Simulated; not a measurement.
Input of a run:

Contents of input.yaml:

```yaml
crystal:
  lattice:
    - [-1.6815, 1.6815, 4.296]
    - [1.6815, -1.6815, 4.296]
    - [1.6815, 1.6815, -4.296]
  atoms:
    - { symbol: Au, position: [0.65, 0.65, 0.0] }
    - { symbol: Au, position: [0.35, 0.35, 0.0] }
    - { symbol: Mn, position: [0.0, 0.0, 0.0], spin: 4.0 }
hamiltonian:
  xc: pbesol
  pseudopotentials: { kind: paw }
magnetization:
  spin_polarized: true
kpoints:
  mp_grid: { grid: [11, 11, 11] }
scf:
  occupations: { method: fermi_dirac, width: 0.05 }
output:
  forces: true
  stress: true
  eigenvalues: true
relax:
  f_tol: 0.01
  max_steps: 40
  cell: { stress_tol: 0.05 }
```

Potentials or basis: built-in PAW.

Command:

```bash
$ dft run input.yaml --threads 2 --pin off --max-ram 5632MiB --backend cpu --events-out ev --progress --plain --runs-dir out
```

Task: What does it give for the band gap on the k mesh?

Result: None (metal or under the smearing width).

Task: What does it give for the relaxed volume?

Result: 16.00 Å³/atom.

Final structure:
```yaml
crystal:
  lattice:
    - [-1.66917, 1.66917, 4.30839]
    - [1.66917, -1.66917, 4.30839]
    - [1.66917, 1.66917, -4.30839]
  atoms:
    - { symbol: Au, position: [0.66084, 0.66084, 0.00000] }
    - { symbol: Au, position: [0.33916, 0.33916, 0.00000] }
    - { symbol: Mn, position: [0.00000, 0.00000, 0.00000] }
```

Caveat: the PAW data sets come from PBE, with cores solved anew for the run's functional, which leaves a small shift of forces and pressure. Spin-orbit coupling is left out, which matters for the levels of Au.

The PBEsol cell relaxation behind this (3 atoms in its input) took 2 min of wall time on 2 threads of Arm Neoverse V1, with a peak memory of 0.58 GiB. The host was shared, and the program was a development build.
